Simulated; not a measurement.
## Field gradients of ZrO2 from run to run

Cell of run 1: an entry of the Crystallography Open Database (COD), atoms as given.

```cif
data_ZrO2
_symmetry_space_group_name_H-M 'P2_1/c'
_symmetry_Int_Tables_number 14
_cell_length_a 5.1462
_cell_length_b 5.2082
_cell_length_c 5.3155
_cell_angle_alpha 90.000
_cell_angle_beta 99.249
_cell_angle_gamma 90.000
loop_
_atom_site_label
_atom_site_type_symbol
_atom_site_symmetry_multiplicity
_atom_site_Wyckoff_symbol
_atom_site_fract_x
_atom_site_fract_y
_atom_site_fract_z
Zr Zr 4 e 0.2754 0.0395 0.2083
O5 O 4 e 0.0700 0.3317 0.3447
O9 O 4 e 0.4496 0.7569 0.4792
```

One atom of each set is listed.

Relaxed positions (PBE, cell held):

Zr (0.2767, 0.0422, 0.2097)
O5 (0.0708, 0.3369, 0.3407)
O9 (0.4480, 0.7578, 0.4793)

All runs are DFT with the program (plane waves and PAW, scalar-relativistic unless spin–orbit coupling is named, Γ-centred meshes, Fermi–Dirac smearing where given) in this cell.

Run 1: PBE, gradients read without the response of the cores, atoms as given; 420 eV, 5×5×5 k-points, smearing 0.02 eV.
Run 2: PBE, gradients read without the response of the cores, atoms relaxed; 420 eV, 5×5×5 k-points, smearing 0.02 eV.
Run 3: r2SCAN, gradients read without the response of the cores, at the relaxed atoms; 500 eV, 5×5×5 k-points, smearing 0.02 eV.
Run 4: PBE with spin–orbit coupling, gradients read without the response of the cores, at the relaxed atoms; 420 eV, 5×5×5 k-points, smearing 0.02 eV.

```tsv
run	Zr V_zz (η)	O5 V_zz (η)	O9 V_zz (η)
1	5.24 (0.22)	1.18 (0.47)	1.07 (0.63)
2	5.47 (0.11)	1.11 (0.80)	1.13 (0.79)
3	?	?	?
4	5.48 (0.11)	1.11 (0.80)	1.12 (0.79)
```

V_zz in 10²¹ V/m².

Q: Estimate the row of run 3.

A: Zr: 5.50 (0.11); O5: 1.08 (0.86); O9: 1.17 (0.81). It lies nearest to run 2, from whose tensors on these sites it differs by 0.09 at most (largest principal value of the difference, on O9). Taken one at a time, the positions of the atoms (as given or relaxed) move the tensors on these sites by up to 0.49 (largest principal value of the change, on Zr), the functional (r2SCAN with its higher cutoff) by 0.09 (O9), spin–orbit coupling by 0.01.

The cell isn't the equilibrium one in run 1 (calculated pressure 5 GPa), and the entry's cell may itself be off.

Timing: 4 timed runs behind this (inputs of 12 atoms) needed 16 s to 2.7 min of wall time each, on one thread of Intel Xeon Platinum 8488C (Sapphire Rapids). Launch command: `dft run input.yaml --threads 1 --pin off --max-ram 3072MiB --backend cpu --events-out ev --progress --plain --runs-dir out`. The hosts were shared, and the program was a development build.
